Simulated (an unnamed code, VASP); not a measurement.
Given: the input of a run of VASP 6.6.1 on LiTaO3.

The input INCAR:

```
SYSTEM = LiTaO3
PREC     = Accurate       ! precision mode
ENCUT    = 520            ! plane-wave cutoff, eV
EDIFF    = 1E-7           ! SCF threshold, eV
ISMEAR   = -1             ! smearing method
SIGMA    = 0.05           ! smearing width, eV
LREAL    = .False.        ! projectors in reciprocal space
LASPH    = .True.         ! aspherical terms in the spheres
NELM     = 80             ! most SCF steps
ALGO     = Normal         ! electronic algorithm
ISIF     = 2              ! what is computed and relaxed
LWAVE    = .False.        ! write WAVECAR
LCHARG   = .False.        ! write CHGCAR
GGA      = PE             ! functional
IBRION   = 2              ! ionic algorithm
NSW      = 40             ! ionic steps
EDIFFG   = -0.01          ! ionic threshold
```

The input KPOINTS:

```
regular mesh
0
Gamma
  5 5 5
  0 0 0
```

POSCAR

```
LiTaO3
1.0
    2.5770000000      1.4878316437      4.6862200000
   -2.5770000000      1.4878316437      4.6862200000
    0.0000000000     -2.9756632874      4.6862200000
Ta O Li
2 6 2
Direct
    0.4991000000      0.4991000000      0.4991000000
    0.9991000000      0.9991000000      0.9991000000
    0.1363000000      0.7735700000      0.3807300000
    0.7735700000      0.3807300000      0.1363000000
    0.3807300000      0.1363000000      0.7735700000
    0.8807300000      0.2735700000      0.6363000000
    0.6363000000      0.8807300000      0.2735700000
    0.2735700000      0.6363000000      0.8807300000
    0.2192000000      0.2192000000      0.2192000000
    0.7192000000      0.7192000000      0.7192000000
```

Potentials or basis: VASP PAW PBE potentials, release 64 (Ta_pv, O, Li_sv).

Command:

```bash
$ cat potpaw_PBE.64/Ta_pv/POTCAR potpaw_PBE.64/O/POTCAR potpaw_PBE.64/Li_sv/POTCAR > POTCAR
$ mpirun -np 1 vasp_std > vasp.out
```

Question: Set up the same calculation for the unnamed code. Potentials there: unnamed-code PAW.

Answer: As run (the cutoff follows the program's own potentials):

File input.yaml:

```yaml
crystal:
  lattice:
    - [2.577, 1.4878316437, 4.68622]
    - [-2.577, 1.4878316437, 4.68622]
    - [0.0, -2.9756632874, 4.68622]
  atoms:
    - { symbol: Ta, position: [0.4991, 0.4991, 0.4991] }
    - { symbol: Ta, position: [0.9991, 0.9991, 0.9991] }
    - { symbol: O, position: [0.1363, 0.77357, 0.38073] }
    - { symbol: O, position: [0.77357, 0.38073, 0.1363] }
    - { symbol: O, position: [0.38073, 0.1363, 0.77357] }
    - { symbol: O, position: [0.88073, 0.27357, 0.6363] }
    - { symbol: O, position: [0.6363, 0.88073, 0.27357] }
    - { symbol: O, position: [0.27357, 0.6363, 0.88073] }
    - { symbol: Li, position: [0.2192, 0.2192, 0.2192] }
    - { symbol: Li, position: [0.7192, 0.7192, 0.7192] }
hamiltonian:
  xc: pbe
  pseudopotentials: { kind: paw }
kpoints:
  mp_grid: { grid: [5, 5, 5] }
scf:
  occupations: { method: fermi_dirac, width: 0.05 }
output:
  forces: true
  stress: true
  eigenvalues: true
relax:
  f_tol: 0.01
  max_steps: 40
```

Potentials or basis: unnamed-code PAW.

The run is started by

```sh
$ dft run input.yaml --threads 4 --pin off --max-ram 11264MiB --backend cpu --events-out ev --progress --plain --runs-dir out
```

Both were run:

|  | VASP | unnamed code | unnamed code less VASP |
| --- | --- | --- | --- |
| gap on the k mesh at the Fermi level, each at its own relaxed structure (eV) | 3.72 | 3.81 | +0.092 |

The two sets of potentials don't hold the same shells in valence.

Caveats: spin-orbit coupling is left out, which moves the levels of the heavy elements; an odd mesh through Γ misses points on the zone boundary, where band edges often lie (VASP); odd divisions of the mesh miss points on the zone boundary, where band edges often lie, so the gap on the mesh can be too wide (unnamed code).

Time and hardware:

- unnamed code: 16 s of wall time on 4 threads of an Arm Neoverse V1, started by `dft run input.yaml --threads 4 --pin off --max-ram 11264MiB --backend cpu --events-out ev --progress --plain --runs-dir out`.

Each run was timed once on a shared host, so it is rough. The unnamed code's time covers its whole relaxation, of 7 steps. The unnamed code was a development build. These times show the scale of the cost.
